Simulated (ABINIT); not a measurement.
The system is YB2.

```xyz
3
Lattice="3.3042 0.0000 0.0000 -1.6521 2.8615 0.0000 0.0000 0.0000 3.8465" Properties=species:S:1:pos:R:3 pbc="T T T"
Y     0.0000    0.0000    0.0000
B     1.6521    0.9538    1.9232
B     0.0000    1.9077    1.9232
```

- Program: ABINIT 10.8.3 (patched build)
- Task: single point
- Functional: PBE
- Potentials or basis: JTH PAW PBE v2.0
- Cutoff: 435 eV
- k mesh: 9 × 9 × 7
- Occupations: fermi-dirac, width 0.05 eV
- Spin: no spin polarisation

On this cell: pressure -0.5 GPa; largest force under 0.003 eV/Å; band gap on the k mesh none (metal or under the smearing width).

The same run follows on a disturbed copy (atoms moved at random, drawn with an rms of 0.05 Å):

```
Y B
1.0
     3.30420    0.00000    0.00000
    -1.65210    2.86152    0.00000
     0.00000    0.00000    3.84650
Y B
1 2
Direct
  0.99729 0.00089 0.00376
  0.67325 0.34569 0.48868
  0.33259 0.65798 0.49498
```

Problem. What changes?

Solution. The energy (extrapolated to zero smearing) moves by +8.8 meV/atom; pressure -0.2 GPa; largest force 0.572 eV/Å; band gap on the k mesh none (metal or under the smearing width).

Forces in eV/Å, atoms in the order of the input:
```
Y    0.130  0.024 -0.390
B    0.028 -0.443  0.361
B   -0.158  0.419  0.028
```

Stress tensor (GPa, compression positive):
```
-2.48  0.21 -0.12
 0.21  0.94 -0.06
-0.12 -0.06  0.95
```

Of two timed runs behind this (PBE single point; inputs of 3 atoms), the shorter needed 12 s of wall time and the longer 63 s, on one thread of Arm Neoverse V2. Launch command: `abinit run.abi > log 2>&1`. The hosts were shared, so the times are rough.
